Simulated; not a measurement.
Epitaxial strain in TaN: moduli and critical thickness

Theory: DFT PBEsol, scalar-relativistic, plane waves, PAW. Settings: 420 eV cutoff, 12×12×12 k-mesh, Gaussian smearing of 0.10 eV, no spin polarisation.

Starting point, cell and atoms relaxed:

```
CELL_PARAMETERS angstrom
5.20509 0.00000 0.00000
-2.60254 4.50774 0.00000
0.00000 0.00000 2.90359
ATOMIC_POSITIONS crystal
Ta 0.00000 0.00000 0.00000
Ta 0.33333 0.66667 0.50000
Ta 0.66667 0.33333 0.50000
N 0.50000 0.00000 0.00000
N 0.50000 0.50000 0.00000
N 0.00000 0.50000 0.00000
```

The a-b plane is strained alike in both directions, as on a substrate, while c and the atoms relax within the symmetry that the strain leaves. Stress is positive in compression; energies are free energies at the smearing used, per atom. In a metal the modulus and the response of c depend on the k mesh and the smearing, and in simple metals such as Al they can be off by tens of per cent.

Spin–orbit coupling is left out, which can shift energies with elements as heavy as these.

| strain (%) | c (Å) | σ in plane (GPa) | ΔE (meV/atom) |
| --- | --- | --- | --- |
| -6.0 | 3.0373 | 31.13 | 131.89 |
| -4.0 | 2.9817 | 21.22 | 59.49 |
| -2.0 | 2.9381 | 10.56 | 14.79 |
| +0.0 | 2.9036 | 0.00 | 0.00 |
| +2.0 | 2.8749 | -9.80 | 14.23 |
| +4.0 | 2.8501 | -18.52 | 55.28 |
| +6.0 | 2.8281 | -26.06 | 120.45 |

Task: Get the biaxial modulus twice, from the stresses and from the energies of the innermost pair.

Result: From stress: M = −Δσ/Δε = (10.56 − (-9.80)) / 0.040 = 509 GPa. Two in-plane directions each store σε/2, so the energy density is Mε²: M = (mean ΔE)/(V ε²) = 14.51 meV / (11.355 Å³ × 0.020²) × 0.16022 GPa Å³/meV = 512 GPa. The two agree.

Task: How well does Mε², with M from the stresses, predict the outermost points?

Result: 129.9 meV predicted against 131.9 computed at -6.0 %; 129.9 meV predicted against 120.5 computed at +6.0 %. The departures hold terms beyond second order and the noise of the energies.

Task: How does c respond, and up to what thickness can a film with 1 % or 2 % misfit stay coherent on a thick substrate?

Result: c answers with ε_c = −0.54 ε. In an isotropic solid that ratio is 2ν/(1 − ν), so ν = r/(2 + r) = 0.21. A film of thickness h stores Mε²h per area, 50.9 mJ/m² per nm at 1 %. The Matthews–Blakeslee balance for pure edge misfit dislocations, h = b/(8πf(1 + ν)) × (ln(h/b) + 1), with b taken as the in-plane vector a = 5.21 Å, solved by iteration, gives 5.8 nm at f = 1 % and 2.0 nm at 2 %. This is an isotropic estimate in which the moduli cancel; the real Burgers vector, glide system, anisotropy and slow kinetics can shift it by a factor of a few, mostly upward.

This form isn't the usual stable structure of the compound.

Wall times with 6 atoms in the input, where recorded: PBEsol single point, 14 s on one thread of Arm Neoverse V1; PBEsol cell relaxation (6 runs), 65 s to 2.4 min each on one thread of Arm Neoverse V2. Launch command: `dft run input.yaml --threads 1 --pin off --max-ram 2560MiB --backend cpu --events-out ev --progress --plain --runs-dir out`. The times give a sense of scale, and aren't a controlled comparison. The hosts were shared, and the program was a development build.
